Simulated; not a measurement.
ScCuO2, a database entry at a rescaled volume

```
CELL_PARAMETERS angstrom
3.17958 0.00000 0.00000
-1.58979 2.75360 0.00000
0.00000 0.00000 11.27875
ATOMIC_POSITIONS crystal
Cu 0.33330 0.66670 0.25000
Cu 0.66660 0.33330 0.75000
Sc 0.00000 0.00000 0.00000
Sc 0.00000 0.00000 0.50000
O 0.33330 0.66670 0.08941
O 0.66660 0.33330 0.58941
O 0.33330 0.66670 0.41059
O 0.66670 0.33340 0.91059
```

Single point with r2SCAN, no spin polarisation. Cutoff 500 eV, PAW datasets, 9×9×3 Γ-centred k mesh, fermi-dirac filling (width 0.1 eV).

Problem. What does the stress say?

Solution. The pressure is 4.7 GPa (compression positive), so with the atoms held at these fractions the cell would first expand.

Problem. Which atom feels the largest force, and which way?

Solution. The largest is on O5 (and as large on other atoms): 0.16 eV/Å, components (0.00, 0.00, 0.16). It makes 0° with the line to a nearest neighbour, Cu1 at 1.81 Å, pointing towards it.

Problem. Is there a gap, and of what kind?

Solution. The gap is 2.58 eV, direct at the points sampled.

Problem. Which orbitals make up the band edges?

Solution. Within 0.7 eV of the edges, the states project mainly on Cu d (71 %) and O p (16 %) below the gap and on Sc d (48 %) and Cu s (15 %) above it.

Problem. How is the charge shared?

Solution. Bader charges in e: Sc +2.09, Cu +0.58, O -1.33. In the mean Sc gives up most and O takes most.

Problem. Describe some of the short contacts.

Solution. Cu–O at 1.81 Å: least valence density 0.88 e/Å³ and ELF 0.23 there. Sc–O at 2.09 Å: least valence density 0.51 e/Å³ and ELF 0.15 there. Both are smooth PAW fields, read partly inside the augmentation spheres.

Origin: a database entry at a rescaled volume.

The run behind this (8 atoms in its input) took 57 s (wall time) on one thread (processor not recorded). The program was a development build.
